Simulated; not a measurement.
# YN (Fm-3m): notebook, part 2 of 2

Earlier steps stand in the parts before.

### Step 4. Relaxation of cell and atoms, RPBE+D3(BJ)

The input, input.yaml:

```yaml
crystal:
  lattice:
    - [0.0, 2.4385, 2.4385]
    - [2.4385, 0.0, 2.4385]
    - [2.4385, 2.4385, 0.0]
  atoms:
    - { symbol: "Y", position: [0.0, 0.0, 0.0] }
    - { symbol: "N", position: [0.5, 0.5, 0.5] }
hamiltonian:
  xc: rpbe
  pseudopotentials: { kind: paw }
  dispersion: d3bj
kpoints:
  mp_grid: { grid: [9, 9, 9] }
scf:
  occupations: { method: fermi_dirac, width: 0.05 }
output:
  forces: true
  stress: true
  eigenvalues: true
relax:
  f_tol: 0.01
  max_steps: 40
  cell: { stress_tol: 0.05 }
```

Potentials or basis: built-in PAW.

Command:

```console
$ dft run input.yaml --threads 2 --pin off --max-ram 5632MiB --backend cpu --events-out ev --progress --plain --runs-dir out
```

Log:

```text
Warning: RAYON_NUM_THREADS=2 ignored (pool sized by the plan → 2); use --threads N
Engine: dft, aarch64-unknown-linux-gnu
Pseudopotentials: kind: paw
Pseudopotential: Y, paw, valence charge 11, recommended cutoff 420 eV (normal), Y.paw
Pseudopotential: N, paw, valence charge 5, recommended cutoff 420 eV (normal), N.paw
Functional definition: RPBE
  parameter kappa = 0.804
  parameter beta = 0.06672455060314922
  exchange = rpbe_x(kappa = kappa, mu = beta*pi^2/3)
  correlation = pbe_c(beta = beta)
Crystal: 2 atoms, lattice volume = 29.000 Å³
Basis set: ecut = 420 eV, 537 PW (Γ), exchange–correlation on 48×48×48 points (8 copies of the dense FFT grid, shifted against one another)
Bands: 12, of which v1, the nominal top of the filled ones, is band 8 counted from 1 (7 counted from 0)
Symmetry: 48 space group operations
Space group: Fm-3m (ITA 225), of the structure as read, at distance tolerance 3.1e-5 Å
k-points: 35 of 729
Non-local potential: Y, projectors of the file, l = 0: 3, l = 1: 2, l = 2: 2, l = 3: 1
Non-local potential: N, projectors of the file, l = 0: 2, l = 1: 2, l = 2: 1
PAW form: soft (Blöchl's): semilocal exchange-correlation on the pseudo side does not see the compensation charge
PAW frozen core: Y, regenerated for the run's functional, and the local potential with it (the file was generated under x = pbe(κ = 0.804, μ = 0.2195149727645171), c = pbe(β = 0.06672455060314922))
PAW frozen core: N, regenerated for the run's functional, and the local potential with it (the file was generated under x = pbe(κ = 0.804, μ = 0.2195149727645171), c = pbe(β = 0.06672455060314922))
PAW one-centre angular grid: Y, 590 points (default); XC on 64 Gauss nodes
PAW one-centre angular grid: N, 110 points (default); XC on 64 Gauss nodes
Initial density: superposition of atomic densities (neutral atoms: chi_scale 0, normalization atom), corrected by the library's trained network
Initial wavefunctions: pseudopotential atomic-orbital guess
Functional: x = rpbe, c = pbe(β = 0.06672455060314922)
SCF iter   1: F=—  HF=-4248.253459 eV  |F-HF|=—  |Δ(HF+E_count)|=         —  Δρ=2.74e-3  dr2=1.47e-3  ethr=1.77e-3  ⟨swp⟩=5.3  Hψ=2205  notcnv=0
preconditioner: auto → none  [insulator: Δε(μ)=0.305 eV  Ē_g=17.083 eV  σ=0.050 eV  W_gap=0.91  n_scr=8 (ndim 8)  ℏωp=25.8 eV  f_vac=0.000  D(μ)=0.02/eV (n_scr^D=0)  ε∞_Penn≈3.3]
SCF iter   2: F=—  HF=-4248.253258 eV  |F-HF|=—  |Δ(HF+E_count)|=   2.02e-4  Δρ=1.33e-3  dr2=2.53e-4  ethr=9.18e-6  ⟨swp⟩=2.6  Hψ=923  notcnv=0
SCF iter   3: F=—  HF=-4248.253273 eV  |F-HF|=—  |Δ(HF+E_count)|=   1.58e-5  Δρ=1.61e-4  dr2=7.94e-6  ethr=1.58e-6  ⟨swp⟩=1.0  Hψ=423  notcnv=0
SCF iter   4: F=—  HF=-4248.253270 eV  |F-HF|=—  |Δ(HF+E_count)|=   3.14e-6  Δρ=3.24e-5  dr2=3.40e-7  ethr=4.96e-8  ⟨swp⟩=2.5  Hψ=700  notcnv=0
iter 5 did not close the SCF: its close was put off for the readings that it lacked (scf_convergence_deferred on its scf_iter line)
SCF iter   5: F=-4248.253270 eV  HF=-4248.253270 eV  |F-HF|=1.64e-8  |Δ(HF+E_count)|=   1.06e-8  Δρ=9.06e-6  dr2=2.57e-8  ethr=2.13e-9  ⟨swp⟩=2.0  Hψ=659  notcnv=0
SCF iter   6: F=-4248.253270 eV  HF=-4248.253270 eV  |F-HF|=4.89e-9  |Δ(HF+E_count)|=  5.48e-10  Δρ=4.66e-6  dr2=6.37e-9  ethr=1.60e-10  ⟨swp⟩=2.0  Hψ=1269  notcnv=0
SCF 1 converged in 6 iterations: F = -4248.253270 eV  dr2 = 6.37e-9
relax step   1: F+E_penalty+E_count = -4248.25327030 eV  Δ(F+E_penalty+E_count) = +0.000e0 eV  max|allowed force component| = 3.221e-29 eV/Å  Δτ_max = 0.0000 Å  P = -20.890 GPa  Ω = 29.000 Å³  (6 SCF iters, dr2 threshold 1.00e-7 eV, accepted)
Crystal: 2 atoms, lattice volume = 24.962 Å³
Basis set: ecut = 420 eV, 531 PW (Γ), exchange–correlation on 48×48×48 points (8 copies of the dense FFT grid, shifted against one another)
Initial density: handed on by an earlier stage of this run
Initial wavefunctions: those handed on with the density
iter 1 solved again at ethr=6.13e-4 eV; its pass at ethr=3.10e-3 eV (dr2=9.80e-2 eV) is discarded
SCF iter   1: F=—  HF=-4248.485034 eV  |F-HF|=—  |Δ(HF+E_count)|=         —  Δρ=1.91e-2  dr2=9.85e-2  ethr=6.13e-4  ⟨swp⟩=1.0  Hψ=3117  notcnv=0
[... 80 lines left out ...]
preconditioner: auto → none  [metal: Δε(μ)=0.057 eV  Ē_g=17.591 eV  σ=0.050 eV  W_gap=0.26  n_scr=8 (ndim 8)  ℏωp=27.4 eV  f_vac=0.000  D(μ)=0.11/eV (n_scr^D=0)]
SCF iter   2: F=—  HF=-4248.483707 eV  |F-HF|=—  |Δ(HF+E_count)|=   2.43e-6  Δρ=3.90e-6  dr2=4.31e-10  ethr=1.78e-11  ⟨swp⟩=2.0  Hψ=701  notcnv=0
iter 3 did not close the SCF: its close was put off for the readings that it lacked (scf_convergence_deferred on its scf_iter line)
SCF iter   3: F=-4248.483707 eV  HF=-4248.483707 eV  |F-HF|=8.91e-11  |Δ(HF+E_count)|=   2.84e-9  Δρ=6.67e-7  dr2=1.42e-11  ethr=2.69e-12  ⟨swp⟩=2.0  Hψ=564  notcnv=0
iter 4 did not close the SCF: its close was put off for the readings that it lacked (scf_convergence_deferred on its scf_iter line)
SCF iter   4: F=-4248.483707 eV  HF=-4248.483707 eV  |F-HF|=9.09e-13  |Δ(HF+E_count)|=  9.37e-11  Δρ=5.72e-8  dr2=2.08e-13  ethr=1.00e-12  ⟨swp⟩=1.0  Hψ=420  notcnv=0
iter 5 did not close the SCF: its close was put off for the readings that it lacked (scf_convergence_deferred on its scf_iter line)
SCF iter   5: F=-4248.483707 eV  HF=-4248.483707 eV  |F-HF|=1.82e-12  |Δ(HF+E_count)|=  9.09e-13  Δρ=1.62e-8  dr2=1.52e-14  ethr=1.00e-12  ⟨swp⟩=1.0  Hψ=420  notcnv=0
iter 6 did not close the SCF: its close was put off for the readings that it lacked (scf_convergence_deferred on its scf_iter line)
SCF iter   6: F=-4248.483707 eV  HF=-4248.483707 eV  |F-HF|=9.09e-13  |Δ(HF+E_count)|=  1.82e-12  Δρ=1.39e-9  dr2=3.90e-16  ethr=1.00e-12  ⟨swp⟩=1.0  Hψ=420  notcnv=0
SCF iter   7: F=-4248.483707 eV  HF=-4248.483707 eV  |F-HF|=1.82e-12  |Δ(HF+E_count)|=  9.09e-13  Δρ=2.45e-10  dr2=8.67e-18  ethr=1.00e-12  ⟨swp⟩=2.0  Hψ=1143  notcnv=0
SCF 8 converged in 7 iterations: F = -4248.483707 eV  dr2 = 8.67e-18
relax step   8: F+E_penalty+E_count = -4248.48370667 eV  Δ(F+E_penalty+E_count) = +9.100e-5 eV  max|allowed force component| = 3.090e-30 eV/Å  Δτ_max = 0.0000 Å  P = -0.001 GPa  Ω = 25.803 Å³  stress off target by 8.83e-4 GPa  SCF on the basis re-selected at this cell (its energy is not comparable with the rows above)  (7 SCF iters)
basis re-selected at this cell: Δ(F+E_penalty+E_count) = +9.100e-5 eV, ΔP = -0.002 GPa vs the last step (what re-selecting the basis moved, of the pressure what is left beyond the Pulay correction that the steps carried, after the strain that the cell walked since its last selection, with what the two solves' SCF thresholds leave and, on support functions, any second-order correction that the steps lacked; it is no measure of the basis error at this ecutwfc). This SCF's stress stands 8.83e-4 GPa from its target on what of the cell is left free (relax.cell.stress_tol is 5.00e-2 GPa) and its largest allowed force component is 3.09e-30 eV/Å (relax.f_tol is 1.00e-2 eV/Å): within both
SCF converged after 7 iterations
Free energy (F): -4248.483707 eV
Harris-Foulkes:  -4248.483707 eV  (|F-HF|=1.82e-12)
Internal energy: -4248.482836 eV  (E = F + TS)
E sigma→0 (E₀):  -4248.483271 eV
Entropy (-TS):   -0.000870 eV (-0.435 meV/atom)
Fermi energy:    13.913207 eV
--- Per-component energies (eV) ---
  E_band       = -16.448709
  E_kinetic    = 445.525780
  E_local      = -543.003432  (includes V_loc(G=0)·N_el)
  E_nonlocal   = 93.961630
  E_hartree    = 170.068640
  E_xc         = -238.621887
  E_vxc        = -281.806973  (∫ρ·V_xc dr)
  E_paw        = -2960.319738  (= ΣΔE_a)
  E_vpaw       = -71.263093  (= ΣTr[D̂ρ^β])
  E_aug_tail   = 0.000099  (compensation charges beyond the density's cutoff)
  E_ewald      = -1211.426528
  E_disp       = -4.577197  (pairwise vdW)
  E_core_change = -0.090203  (= ΣΔE_core)
  E_smearing   = -0.000870  (= −TS)
  E_closure    = 0.000000  (closes the sum)
  Σ components = -4248.483707   (vs F -4248.483707, Δ=0.00e0)
--- Forces (eV/Å), atoms counted from 1 ---
  atom   1  Y     -0.00000000    -0.00000000    -0.00000000
  atom   2  N      0.00000000    -0.00000000    -0.00000000
  max |Σ_I F_I| component: 5.39e-30 eV/Å
--- Stress (GPa, compression-positive) ---
       -0.000883      -0.000000      -0.000000
       -0.000000      -0.000883      -0.000000
       -0.000000      -0.000000      -0.000883
  P = ⅓ Tr σ = -0.0009 GPa (-0.009 kbar)
--- Band table (eV; the first three rows and the last of 35) ---
  k-point 0: bands = ["-26.4233", "-5.9425", "-5.9425", "-5.9425", "0.6644", "13.9087", "13.9087", "13.9087", "17.2653", "17.2653", "17.2653", "19.3488"]
  k-point 1: bands = ["-26.3996", "-6.1914", "-5.9560", "-5.9560", "0.9640", "13.1420", "13.4265", "13.4265", "17.3844", "17.6094", "17.6094", "20.0286"]
  k-point 2: bands = ["-26.3389", "-6.7516", "-5.9900", "-5.9900", "1.6660", "11.6956", "12.5249", "12.5249", "17.7575", "18.5147", "18.5147", "21.4129"]
  k-point 34: bands = ["-26.1543", "-6.9863", "-6.7493", "-6.4969", "1.7419", "11.4527", "12.3834", "12.5019", "17.6700", "18.9967", "22.4460", "22.7019"]
--- Relaxed structure (6 steps of the walk, 6 accepted, 2 SCFs on fresh bases) ---
  F+E_penalty+E_count = -4248.48370667 eV   max|allowed force component| = 3.090e-30 eV/Å   (the final SCF, on the basis selected at the relaxed cell)
  cell:  # Å, volume = 25.8033 Å³
    - [5.300702854371523e-33, 2.3453900926689895, 2.3453900926689895]
    - [2.3453900926689895, 1.853839537721831e-33, 2.3453900926689895]
    - [2.3453900926689895, 2.3453900926689895, 3.004708559686448e-34]
  atoms:
    - { symbol: Y, position: [4.4228860728187936e-33, -4.633499695333968e-33, -4.212272450303983e-34] }
    - { symbol: N, position: [0.5, 0.5, 0.5] }
```

Run time: 3.5 s. Hardware: 2 threads of Arm Neoverse V2, shared host; peak memory 0.29 GiB.

Results:

| Property | Result |
| --- | --- |
| Free energy | -4248.4837 eV |
| Relaxed volume | 12.90 Å³/atom |
| Relaxed cell | a = 3.317 Å, b = 3.317 Å, c = 3.317 Å, α = 60.00°, β = 60.00°, γ = 60.00° |
| Space group after relaxing (to 0.05 Å) | Fm-3m (No. 225) |
| Energy gained by relaxing | 115.2 meV/atom |
| Ionic steps | 8 |
| Pressure after relaxing | 0.0 GPa |
| Band gap on the k mesh | 0.06 eV, indirect (least direct gap 0.34 eV) |

The path:
| step | energy change (eV) | largest force (eV/Å) | volume (Å³) |
| --- | --- | --- | --- |
| 1 | 0.0000 | 0.0000 | 29.00 |
| 2 | -0.2131 | 0.0000 | 24.96 |
| 3 | -0.2323 | 0.0000 | 25.99 |
| 4 | -0.2333 | 0.0000 | 25.83 |
| 5 | -0.2333 | 0.0000 | 25.83 |
| 6 | -0.2305 | 0.0000 | 25.83 |
| 7 | -0.2305 | 0.0000 | 25.80 |
| 8 | -0.2304 | 0.0000 | 25.80 |

Final structure:
```
CELL_PARAMETERS angstrom
0.00000 2.34539 2.34539
2.34539 0.00000 2.34539
2.34539 2.34539 0.00000
ATOMIC_POSITIONS crystal
Y 0.00000 0.00000 0.00000
N 0.50000 0.50000 0.50000
```

Levels at points of the mesh, in eV from the valence-band top:
```csv
k point,band 5,band 6,band 7,band 8,band 9,band 10,band 11,band 12
"(0.00, 0.00, 0.00)",-13.24,0.00,0.00,0.00,3.36,3.36,3.36,5.44
```

Caveat: odd divisions of the mesh miss points on the zone boundary, where band edges often lie, so the gap on the mesh can be too wide; the plane-wave basis is chosen anew once the cell has moved, so the energies of steps on either side of that aren't comparable; the volume moved by -11 % from the deposited cell, more than functionals usually miss; the PAW data sets come from PBE, with cores solved anew for the run's functional, which leaves a small shift of forces and pressure.

### Step 5. Overview

```csv
level,gap on the mesh (eV),pressure (GPa),relaxed volume (Å³/atom)
PBEsol+D3(BJ),0.10,0.0,14.00
PBEsol+D4,0.11,0.0,14.14
RPBE+D3(BJ),0.06,0.0,12.90
```

Alike in all rows: task relaxation of cell and atoms; potentials or basis built-in PAW; no spin polarisation; cell relaxed; k mesh 9 × 9 × 9; cutoff (eV) 420; smearing fermi-dirac 0.05 eV.

Caveats: odd divisions of the mesh miss points on the zone boundary, where band edges often lie, so the gap on the mesh can be too wide; the plane-wave basis is chosen anew once the cell has moved, so the energies of steps on either side of that aren't comparable; the PAW data sets come from PBE, with cores solved anew for the run's functional, which leaves a small shift of forces and pressure; the volume moved by -11 % from the deposited cell, more than functionals usually miss (some runs).

Total energies depend on the potentials used, so only differences within one code and one set of settings carry meaning.
